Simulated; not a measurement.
## Bands of MgRh

```
Mg Rh
1.0
     3.08685    0.00000    0.00000
     0.00000    3.08685    0.00000
     0.00000    0.00000    3.08685
Mg Rh
1 1
Direct
  0.00000 0.00000 0.00000
  0.50000 0.50000 0.50000
```

Atoms are numbered in the order listed.

The cell is the one relaxed in the Materials Project (mp-1172), not relaxed further here; entries there can be hypothetical.

Spin polarisation is left out, and whether a magnetic state lies lower isn't shown here.

Method: DFT, PBE, all-electron LAPW, Dirac equation with spin-orbit coupling.

Numerical set-up: a Γ-centred 12×12×12 k mesh, Fermi–Dirac smearing of 0.05 eV, basis error target 0.25 meV/atom, no spin polarisation.

Points in fractions of the reciprocal vectors of this cell: Γ (0, 0, 0), X (0, 0.5, 0), M (0.5, 0.5, 0), R (0.5, 0.5, 0.5). The path joins them by straight lines in the order Γ–X–M–Γ–R–X–R–M; legs that retrace an earlier one aren't tabulated. Energies are in eV from the Fermi level.

Q: Is there a gap?

A: none: bands cross the Fermi level, a metal.

Q: List the levels between -14 and 8 eV at the symmetry points.

A: 
Γ: -7.05 (×2), -2.97 (×4), -0.30 (×4), -0.05 (×2)
X: -4.18 (×2), -2.62 (×2), -2.47 (×2), -1.36 (×2), -1.21 (×2), -0.06 (×2), 1.74 (×2)
M: -3.93 (×2), -2.59 (×2), -1.19 (×2), -1.06 (×2), 0.59 (×2), 0.69 (×2), 0.80 (×2), 4.64 (×2), 7.43 (×2)
R: -3.23 (×4), -3.07 (×2), 0.75 (×4), 4.28 (×2), 4.77 (×4), 7.56 (×2)

The run behind this (2 atoms in its input) needed 4.3 min (wall time) on one thread of Arm Neoverse V1, with a peak memory of 0.75 GiB. Launch command: `dft run input.yaml --threads 1 --pin off --max-ram 2048MiB --backend cpu --events-out ev --progress --plain --runs-dir out`. The host was shared with other jobs. The program was a development build.
